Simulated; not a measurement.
GdP:

```
Gd P
1.0
     0.00000    2.86994    2.86994
     2.86994    0.00000    2.86994
     2.86994    2.86994    0.00000
Gd P
1 1
Cartesian
  0.0000 0.0000 0.0000
  2.8699 2.8699 2.8699
```

The cell comes from a database or a generator and needn't be the stable form of this composition.

Base run:

- Program: an electronic-structure code
- Functional: PBE
- Potentials or basis: built-in PAW
- Cutoff: 420 eV (not typed: the program's choice for these potentials)
- k mesh: 7 × 7 × 7
- Occupations: fermi-dirac, width 0.05 eV
- Spin: collinear spin, ferromagnetic start
- Starting moments: [8.8, 0.0] μB
- Fixed moment: 8.8 μB

Its results: pressure 2.1 GPa; site moments Gd +7.34; P +0.58 μB.

The run is repeated on the same cell with these changes: fixed moment from 8.8 μB to 10.5 μB; moments at the start from [8.8, 0.0] to [10.5, 0.0]. What comes out?

Pressure 8.6 GPa; site moments Gd +7.72; P +1.20 μB.

Caveats: the total moment is fixed, so each spin has its own Fermi level; a cell with one magnetic atom can't hold antiferromagnetic order, which such compounds often take; the thresholds are loose for stress.

Timing: of two timed runs behind this (PBE single point; inputs of 2 atoms), the shorter took 2.4 s of wall time and the longer 2.5 s, on 2 threads of Intel Xeon Platinum 8259CL (Skylake/Cascade Lake). The hosts were shared, so the times are rough. The program was a development build.
